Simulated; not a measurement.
# ZrH: straining the crystal, biaxial strain in the a-b plane

An exercise on one series of results from a longer session: the logs are not shown, and one member is left open.

Program: an electronic-structure code. Level of theory: DFT PBEsol, scalar-relativistic, plane waves, PAW. These are calculated values, not measurements.

2 further runs of the same task are left out: 2 set aside as unsound or not needed.

## The system as given

The structure is tetragonal, space group P4_2/mmc (No. 131). Conventional cell: a = 3.190 Å, b = 3.190 Å, c = 4.991 Å, α = 90.00°, β = 90.00°, γ = 90.00°. Around Zr (site symmetry mmm) lie 4 H at 2.03 Å. H (site symmetry -4m2) has 4 Zr at 2.03 Å in its first shell of neighbours.

As a file:

```
Zr H
1.0
     3.19028    0.00000    0.00000
     0.00000    3.19028    0.00000
     0.00000    0.00000    4.99051
Zr H
2 2
Direct
  0.00000 0.50000 0.00000
  0.50000 0.00000 0.50000
  0.00000 0.00000 0.75000
  0.00000 0.00000 0.25000
```

This cell was relaxed beforehand with the same method: volume 12.70 Å³/atom, gap on the mesh none (metal).

The unstrained cell comes from an earlier run at this level (4 atoms, E(σ→0) -8290.4779 eV, gap none (metal)).

The first run:

input.yaml reads:

```yaml
crystal:
  lattice:
    - [3.1583735621, 0.0, 0.0]
    - [0.0, 3.1583735621, 0.0]
    - [0.0, 0.0, 5.0204503266]
  atoms:
    - { symbol: Zr, position: [0.0, 0.5, 0.0] }
    - { symbol: Zr, position: [0.5, 0.0, 0.5] }
    - { symbol: H, position: [0.0, 0.0, 0.75] }
    - { symbol: H, position: [0.0, 0.0, 0.25] }
basis:
  ecutwfc: 420
kpoints:
  mp_grid: { grid: [16, 16, 10] }
hamiltonian:
  xc: pbesol
scf:
  occupations: { method: gaussian, width: 0.1 }
output:
  forces: true
  stress: true
  eigenvalues: true
relax:
  adjacent_minimum: "off"
  f_tol: 0.008
  max_steps: 40
  cell: { stress_tol: 0.015, fix: [a, b, gamma] }
```

Launch:

```sh
$ dft run input.yaml --threads 1 --pin off --max-ram 2560MiB --backend cpu --events-out ev --progress --plain --runs-dir out
```

Among the steps run: Strain -1.0 %; Strain +1.0 %; The cell strained by -2.0 %; The cell strained by +2.0 %; The cell strained by -3.0 %; At +3.0 %.

One table of the session follows, with a row left open; its other results are not shown here.

It belongs to the step «Energy and stress against strain (a metal throughout)». Lengths are those of the vectors of the cell that was run; stresses in GPa:

```
strain (%)  ΔE (meV/atom)  a (Å)  b (Å)  c (Å)
      -3.0           12.1  3.095  3.095  5.141
      -2.0            5.4  3.126  3.126  5.091
      -1.0            1.4  3.158  3.158  5.042
      +0.0            0.0  3.190  3.190  4.991
      +1.0            1.2  3.222  3.222  4.940
      +2.0              ?      ?      ?      ?
      +3.0            9.6  3.286  3.286  4.827
```

Estimate the missing values for strain (%) = +2.0.

Worked estimate for «ΔE (meV/atom)». A straight line through the neighbours (1.0, 1.2) and (3.0, 9.6) gives 1.2 + (9.6 − 1.2) × (2.0 − 1.0) / (3.0 − 1.0) = 5.4; a parabola fitted to 3 rows on both sides gives 4.4.

As computed: ΔE (meV/atom): 4.5; a (Å): 3.254; b (Å): 3.254; c (Å): 4.885. In «ΔE (meV/atom)» the line misses by +0.9 and the parabola by -0.1.

ΔE is over the unstrained cell. Stress in GPa, positive in compression, on the Cartesian axes of the input. 

Wall-clock times with 4 atoms in the input: PBEsol single point, 11 s on one thread of Arm Neoverse V1; PBEsol cell relaxation (7 runs), 38 to 55 s each on one thread of Arm Neoverse V2. The times give a sense of scale, and aren't a controlled comparison. The hosts were shared, so the times are rough. The program was a development build.
